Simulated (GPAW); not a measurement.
## ZrTiN2 in GPAW: convergence with plane-wave cutoff (eV)

Input of the first run (plane-wave cutoff (eV) 300); the others differ in this setting and in those tied to it:

The input run.py:

```python
from ase import Atoms
from ase.dft.bandgap import bandgap
from ase.io import write
from ase.units import GPa
from gpaw import GPAW, PW

atoms = Atoms(['Zr', 'Ti', 'N', 'N'],
              cell=[[3.158743, 0.0, 0.0],
                    [0.0, 3.158743, 0.0],
                    [0.0, 0.0, 4.459663]],
              scaled_positions=[[0.0, 0.0, 0.0],
                                [0.5, 0.5, 0.5],
                                [0.5, 0.5, 0.0],
                                [0.0, 0.0, 0.5]],
              pbc=True)

calc = GPAW(mode=PW(300),
            xc='PBE',
            kpts={'size': (5, 5, 4), 'gamma': True},
            occupations={'name': 'fermi-dirac', 'width': 0.05},
            nbands=33,
            convergence={'density': 1e-05, 'energy': 1e-05},
            maxiter=100,
            txt='gpaw.txt')
atoms.calc = calc
energy = atoms.get_potential_energy()
forces = atoms.get_forces()
stress = atoms.get_stress()
calc.write('gs.gpw')
write('result.traj', atoms)
print(f'Energy: {energy:.6f} eV')
print('Forces (eV/A):')
print(forces.round(4))
print('Stress (GPa):', (stress / GPa).round(3))
print('Fermi level:', round(calc.get_fermi_level(), 4), 'eV')
print(f'Gap: {bandgap(calc)[0]:.4f} eV, direct: {bandgap(calc, direct=True)[0]:.4f} eV')
```

Potentials or basis: GPAW PAW data sets (gpaw-data 1.2.1), pw.

Command:

```bash
$ OMP_NUM_THREADS=1 python run.py
```

The cell comes from a database or a generator and needn't be the stable form of this composition.

Hardware: 1 thread of Arm Neoverse V1, on a shared host.

| plane-wave cutoff (eV) | energy less the tightest run, at zero smearing (meV/atom) | pressure (GPa) | SCF cycles | CPU time (s) | peak memory (GiB) |
| --- | --- | --- | --- | --- | --- |
| 300 | 2708.04 | -71.63 | 12 | 12 | 0.14 |
| 350 | 1651.24 | -57.31 | 12 | 12 | 0.14 |
| 400 | 966.75 | -41.96 | 12 | 15 | 0.15 |
| 500 | 317.97 | -20.38 | 12 | 21 | 0.16 |
| 600 | 97.14 | -10.12 | 12 | 24 | 0.17 |
| 700 | 28.12 | -5.83 | 12 | 26 | 0.18 |
| 800 | 7.34 | -4.16 | 12 | 35 | 0.19 |
| 1000 | 0.86 | -3.50 | 12 | 47 | 0.23 |
| 1200 | 0.00 | -3.46 | 12 | 60 | 0.26 |

Against the tightest run, the energy stays within 1 meV/atom from 1000 on; the pressure stays within 0.1 GPa from 1000 on. The tightest run that finished is the yardstick and may itself not be fully converged.

Caveat, for the tightest run too: the k mesh is coarse (spacing up to 0.40 Å⁻¹), so the values aren't converged.
